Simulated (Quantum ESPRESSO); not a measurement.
The system is Mo2N.

```
Mo N
1.0
     1.44078    0.83184    5.00210
    -1.44078    0.83184    5.00210
     0.00000   -1.66367    5.00210
Mo N
2 1
Direct
  0.75711 0.75711 0.75711
  0.24289 0.24289 0.24289
  0.00000 0.00000 0.00000
```

The cell comes from a database or a generator and needn't be the stable form of this composition.

| Quantity | Value |
| --- | --- |
| Program | Quantum ESPRESSO 7.5 |
| Task | single point |
| Functional | PBEsol |
| Potentials or basis | GBRV 1.5 PBEsol |
| Cutoff | 612 eV |
| Density cutoff | 4898 eV |
| k mesh | 11 × 11 × 11 |
| Occupations | fermi-dirac, width 0.05 eV |
| Spin | no spin polarisation |

On this cell: pressure -7.8 GPa; largest force 0.281 eV/Å; band gap on the k mesh none (metal or under the smearing width).

The same run follows on a disturbed copy (atoms moved at random, drawn with an rms of 0.05 Å):

```
Mo N
1.0
     1.44078    0.83184    5.00210
    -1.44078    0.83184    5.00210
     0.00000   -1.66367    5.00210
Mo N
2 1
Cartesian
  0.0006 0.0062 11.3530
  0.0066 -0.0446 3.6506
  0.0318 -0.0108 0.0182
```

Q: What does the disturbed cell give?

A: The energy (extrapolated to zero smearing) moves by +2.6 meV/atom; pressure -7.3 GPa; largest force 0.386 eV/Å; band gap on the k mesh none (metal or under the smearing width).

Forces in eV/Å, atoms in the order of the input:
```
Mo   0.118 -0.127  0.122
Mo   0.058  0.174  0.218
N   -0.175 -0.047 -0.341
```

Stress tensor (GPa, compression positive):
```
 -6.82   0.24   0.29
  0.24  -4.87  -1.21
  0.29  -1.21 -10.16
```

Of two timed runs behind this (PBEsol single point; inputs of 3 atoms), the shorter took 1.7 min of wall time and the longer 7.6 min, on 2 MPI ranks of Arm Neoverse V2. Launch command of the longer: `OMP_NUM_THREADS=1 mpirun -n 2 pw.x -nk 2 -in pw.in > pw.out`. The hosts were shared with other jobs, which can slow a run.
